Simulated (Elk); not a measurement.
Semilocal against TB-mBJ bands of Mg2Si (Fm-3m)

```
CELL_PARAMETERS angstrom
0.00000 3.19550 3.19550
3.19550 0.00000 3.19550
3.19550 3.19550 0.00000
ATOMIC_POSITIONS crystal
Mg 0.25000 0.25000 0.25000
Mg 0.75000 0.75000 0.75000
Si 0.00000 0.00000 0.00000
```

Conventional cell: a = 6.391 Å, b = 6.391 Å, c = 6.391 Å, α = 90.00°, β = 90.00°, γ = 90.00°. Around Mg (atom 1) lie 4 Si at 2.77 Å. Si (atom 3) has 8 Mg at 2.77 Å as nearest neighbours.

Computed, not measured; unless marked otherwise by LDA, all-electron APW+lo in Elk 11.2.3 with local patches, scalar-relativistic. k mesh 6×6×6, Fermi-Dirac smearing of 0.027 eV, RKmax 7.5. Cell and positions are as listed in the database, not relaxed.

Task: The LDA gap on a 10×10×10 mesh is 0.181 eV. What does the TB-mBJ potential give (10×10×10 mesh)?

Result: 0.578 eV with c = 1.065; the least direct gap is 2.238 eV.

Task: How do the optical peaks compare (independent particles; heights depend on the line widths given, and the highest peak can be another feature in each run)?

Result: LDA:

```json
{
  "Window top": "20 eV",
  "Line width": "0.1905 eV",
  "Further gaussian width": "0.3 eV",
  "Highest loss peak energy x": "12.76 eV",
  "Highest loss peak height x": "7.245",
  "Highest eps2 peak energy x": "2.426 eV",
  "Highest eps2 peak height x": "34.55"
}
```

TB-mBJ:

| Item | Value |
| --- | --- |
| Window top | 20 eV |
| Line width | 0.1361 eV |
| Further gaussian width | 0.3 eV |
| Highest loss peak energy x | 12.89 eV |
| Highest loss peak height x | 7.32 |
| Highest eps2 peak energy x | 2.833 eV |
| Highest eps2 peak height x | 30.8 |

Task: How do the band masses compare? Directions are Cartesian, branches that no parabola fits are left out, and branches are counted from each run's own edge, so equal numbers needn't be the same band.

Result: LDA:

```json
{"Band gap": "0.1806 eV"}
```

| side | k a (r.l.u.) | k b (r.l.u.) | k c (r.l.u.) | direction | number | level from edge (eV) | band mass (mₑ) |
| --- | --- | --- | --- | --- | --- | --- | --- |
| conduction | 0.5 | 0.5 | 0 | 100 | 1 | 0 | 0.191 |
| conduction | 0.5 | 0.5 | 0 | 100 | 2 | 0.093 | 0.155 |
| conduction | 0.5 | 0.5 | 0 | 001 | 1 | 0 | 0.58 |
| conduction | 0.5 | 0.5 | 0 | 001 | 2 | 0.093 | 1.08 |
| conduction | 0.5 | 0.5 | 0 | 111 | 1 | 0 | 0.249 |
| conduction | 0.5 | 0.5 | 0 | 111 | 2 | 0.093 | 0.214 |
| valence | 0 | 0 | 0 | 100 | 3 | 0 | -0.129 |
| valence | 0 | 0 | 0 | 110 | 3 | 0 | -0.0948 |
| valence | 0 | 0 | 0 | 111 | 3 | 0 | -0.087 |
| valence | 0 | 0 | 0 | 111 | 2 | 0 | -0.919 |
| valence | 0 | 0 | 0 | 111 | 1 | 0 | -0.919 |

TB-mBJ:

| Quantity | Value |
| --- | --- |
| Band gap | 0.578 eV |

| side | k a (r.l.u.) | k b (r.l.u.) | k c (r.l.u.) | direction | number | level from edge (eV) | band mass (mₑ) |
| --- | --- | --- | --- | --- | --- | --- | --- |
| conduction | 0.5 | 0.5 | 0 | 100 | 1 | 0 | 0.211 |
| conduction | 0.5 | 0.5 | 0 | 100 | 2 | 0.153 | 0.176 |
| conduction | 0.5 | 0.5 | 0 | 001 | 1 | 0 | 0.584 |
| conduction | 0.5 | 0.5 | 0 | 001 | 2 | 0.153 | 1.11 |
| conduction | 0.5 | 0.5 | 0 | 110 | 1 | 0 | 0.213 |
| conduction | 0.5 | 0.5 | 0 | 110 | 2 | 0.153 | 0.174 |
| conduction | 0.5 | 0.5 | 0 | 111 | 1 | 0 | 0.269 |
| conduction | 0.5 | 0.5 | 0 | 111 | 2 | 0.153 | 0.244 |
| valence | 0 | 0 | 0 | 110 | 3 | 0 | -0.124 |
| valence | 0 | 0 | 0 | 111 | 3 | 0 | -0.113 |
| valence | 0 | 0 | 0 | 111 | 2 | 0 | -1.05 |
| valence | 0 | 0 | 0 | 111 | 1 | 0 | -1.05 |

Task: On TB-mBJ bands, with local fields and a 8×8×8 mesh, what does TDDFT give with the bootstrap kernel?

Result: 

* Window top: 20 eV
* Line width: 0.1361 eV
* Further gaussian width: 0.3 eV
* Highest loss peak energy x: 12.85 eV
* Highest loss peak height x: 5.227
* Highest eps2 peak energy x: 2.727 eV
* Highest eps2 peak height x: 28.25

Task: How do the TB-mBJ gap and conduction levels move with ln V (eV, read on the k mesh of the ground-state run, against the valence maximum; volume scaled by ±2 % with shape and fractional positions held)?

Result: 

```json
{
  "Gap slope": "0.8679 eV",
  "TB-mBJ c slope": "-0.1574"
}
```

```
 name  level slope (eV)
Gamma             -6.31
    L             -4.07
    X              0.87
```

Caveats: the listed cell is idealised, measured hot or off later refinements; TB-mBJ has no energy functional, levels alone carry meaning; semilocal gaps are low, and what follows the gap (onsets, screening, light masses) shifts with it; this read-out of Elk was held against a second program or published values on a few crystals only; spectra summed at the mesh points alone; without spin-orbit coupling, bands that meet at the valence top are not the light and heavy holes of experiment; TB-mBJ tends to narrow bands, so its masses often come out heavy; local fields cut at few waves.

Time and hardware: 10 timed runs behind this (inputs of 3 atoms) took 3.6 to 88 s of wall time each (median 7 s), on 2 threads of Arm Neoverse V1. Launch command: `OMP_NUM_THREADS=2 elk`. The hosts were shared with other jobs, which can slow a run.
